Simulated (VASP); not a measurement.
Runs of VASP 6.6.1 on AlP. Symmetry: P6_3mc, No. 186, hexagonal system. The conventional cell has a = 3.863 Å, b = 3.863 Å, c = 6.341 Å, α = 90.00°, β = 90.00°, γ = 120.00°. Al (site symmetry 3m) has 4 P at 2.15 to 2.45 Å as nearest neighbours. P (site symmetry 3m) has 4 Al at 2.15 to 2.45 Å as nearest neighbours. Measurements of this composition are mostly on another form, of space group No. 216.

| cell | gap on the mesh (eV) | pressure (GPa) | largest force (eV/Å) |
| --- | --- | --- | --- |
| all Al atoms moved +0.225 Å, as atom 1 along Cartesian [0 0 1] | 1.21 | 0.3 | 3.11 |
| all Al atoms moved -0.150 Å, as atom 1 along Cartesian [0 0 1] | (a) | -1.1 | (b) |
| all Al atoms moved -0.075 Å, as atom 1 along Cartesian [0 0 1] | 1.65 | (c) | 0.61 |
| all Al atoms moved -0.300 Å, as atom 1 along Cartesian [0 0 1] | 0.88 | 0.3 | 1.48 |

Alike in all rows: task single point; level LDA; potentials or basis VASP PAW LDA potentials, release 64 (Al, P); no spin polarisation; k mesh 9 × 9 × 4; cutoff (eV) 520; smearing gaussian 0.05 eV.

Q: Fill in the values left out.

A: (a) 1.36; (b) 1.06; (c) -1.6.

Caveats: an odd mesh through Γ misses points on the zone boundary, where band edges often lie; forces of over 1 eV/Å show positions far from the minimum, so gaps and moduli don't describe the material at rest (some runs).

Time and hardware: 4 timed runs behind this (LDA single point; inputs of 4 atoms) needed 27 to 38 s of wall time each, on one MPI rank of Intel Xeon Platinum 8488C (Sapphire Rapids). Launch command: `mpirun -np 1 vasp_std > vasp.out`. The hosts were shared, so the times are rough.
